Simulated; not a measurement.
Stiffness of compounds in space group Fm-3m

Level of theory: DFT, PBEsol, all-electron LAPW, scalar-relativistic.

All compounds have space group Fm-3m with 2 atoms in the primitive cell. V0, B0 and B0′ come from third-order Birch–Murnaghan fits to pressures at five volumes, with shape and internal coordinates held; prototypes and MP cells needn't be known phases. Spin-polarised runs start from parallel moments; other orders may lie lower.

Where a row has no spin, whether a magnetic state lies lower isn't shown here.

Where the f shell is localised, expect the real compound to differ from this run without U.

No spin–orbit coupling, which matters for the heavy atoms here.

ZrN: Zr 4a (0.000 0.000 0.000), N 4b (0.500 0.000 0.000); COD 4303945, reported; 9×9×9 mesh, smearing 0.01 eV; no spin
LuTe: Lu 4a (0.000 0.000 0.000), Te 4b (0.500 0.000 0.000); COD 1538178, reported; 12×12×12 mesh, smearing 0.03 eV; no spin
NbN: Nb 4b (0.500 0.000 0.000), N 4a (0.000 0.000 0.000); COD 1538667, reported; 14×14×14 mesh, smearing 0.08 eV; no spin
PbSe: Pb 4a (0.000 0.000 0.000), Se 4b (0.500 0.000 0.000); COD 9008695, reported; 9×9×9 mesh, smearing 0.01 eV; no spin
GdS: Gd 4a (0.000 0.000 0.000), S 4b (0.500 0.000 0.000); MP-relaxed cell mp-510402; 10×10×10 mesh, smearing 0.05 eV; polarised, ending at 6.8 μB
ZrC: Zr 4b (0.500 0.000 0.000), C 4a (0.000 0.000 0.000); COD 1562921, measured; 15×15×15 mesh, smearing 0.05 eV; no spin

```json
{"compound": "ZrN", "V0 (Å³/atom)": "11.79", "B0 (GPa)": "269", "B0′": "4.3", "cell moment (μB)": "–"}
{"compound": "LuTe", "V0 (Å³/atom)": "26.33", "B0 (GPa)": "73", "B0′": "4.5", "cell moment (μB)": "–"}
{"compound": "NbN", "V0 (Å³/atom)": "10.51", "B0 (GPa)": "333", "B0′": "4.4", "cell moment (μB)": "–"}
{"compound": "PbSe", "V0 (Å³/atom)": "?", "B0 (GPa)": "53", "B0′": "4.4", "cell moment (μB)": "–"}
{"compound": "GdS", "V0 (Å³/atom)": "?", "B0 (GPa)": "93", "B0′": "4.6", "cell moment (μB)": "6.8"}
{"compound": "ZrC", "V0 (Å³/atom)": "?", "B0 (GPa)": "236", "B0′": "4.1", "cell moment (μB)": "–"}
```

**Question.** Fill in "V0 (Å³/atom)" for the row "GdS".

**Answer.** 21.07.

**Question.** Give the missing entry: row "PbSe", column "V0 (Å³/atom)".

**Answer.** 28.40.

**Question.** What belongs in the row "ZrC", column "V0 (Å³/atom)"?

**Answer.** 12.72.

Cost: 56 timed runs behind this (inputs of 2 atoms) needed 7.2 to 71 s of wall time each (median 14 s), on one thread of Arm Neoverse V2 or Intel Xeon 6975P-C (Granite Rapids), where recorded. Some hosts were shared with other jobs. The program was a development build.
